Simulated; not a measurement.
TiPd2:

```
CELL_PARAMETERS angstrom
-1.63740 1.63740 4.38823
1.63740 -1.63740 4.38823
1.63740 1.63740 -4.38823
ATOMIC_POSITIONS crystal
Pd 0.34314 0.34314 0.00000
Pd 0.65687 0.65687 0.00000
Ti 0.00000 0.00000 0.00000
```

The cell comes from a database or a generator and needn't be the stable form of this composition.

* Program: an electronic-structure code
* Task: single point
* Functional: PBEsol
* Potentials or basis: built-in PAW
* Cutoff: 420 eV (not typed: the program's choice for these potentials)
* k mesh: 11 × 11 × 11
* Occupations: fermi-dirac, width 0.05 eV
* Spin: no spin polarisation

On this cell: pressure -8.3 GPa; largest force 0.079 eV/Å; band gap on the k mesh none (metal or under the smearing width).

The same run follows on a disturbed copy (atoms moved at random, drawn with an rms of 0.05 Å):

```
Pd Ti
1.0
    -1.63740    1.63740    4.38823
     1.63740   -1.63740    4.38823
     1.63740    1.63740   -4.38823
Pd Ti
2 1
Direct
  0.36126 0.34277 0.00912
  0.65378 0.66167 0.00824
  0.98904 0.99732 0.99809
```

Problem. What does the disturbed cell give?

Solution. The energy (extrapolated to zero smearing) moves by +9.3 meV/atom; pressure -7.2 GPa; largest force 0.645 eV/Å; band gap on the k mesh none (metal or under the smearing width).

Forces in eV/Å, atoms in the order of the input:
```
Pd   0.128 -0.227 -0.590
Pd  -0.093  0.025  0.295
Ti  -0.035  0.202  0.295
```

Stress tensor (GPa, compression positive):
```
-7.70 -0.11  0.10
-0.11 -7.72 -0.03
 0.10 -0.03 -6.24
```

Caveats: the PAW data sets come from PBE, with cores solved anew for the run's functional, which leaves a small shift of forces and pressure.

Of two timed runs behind this (PBEsol single point; inputs of 3 atoms), the shorter took 5.8 s of wall time and the longer 72 s, on one thread of Intel Xeon at 2.3 GHz. Launch command: `dft run input.yaml --threads 1 --pin off --max-ram 3584MiB --backend cpu --events-out ev --progress --plain --runs-dir out`. The hosts were shared with other jobs. The program was a development build.
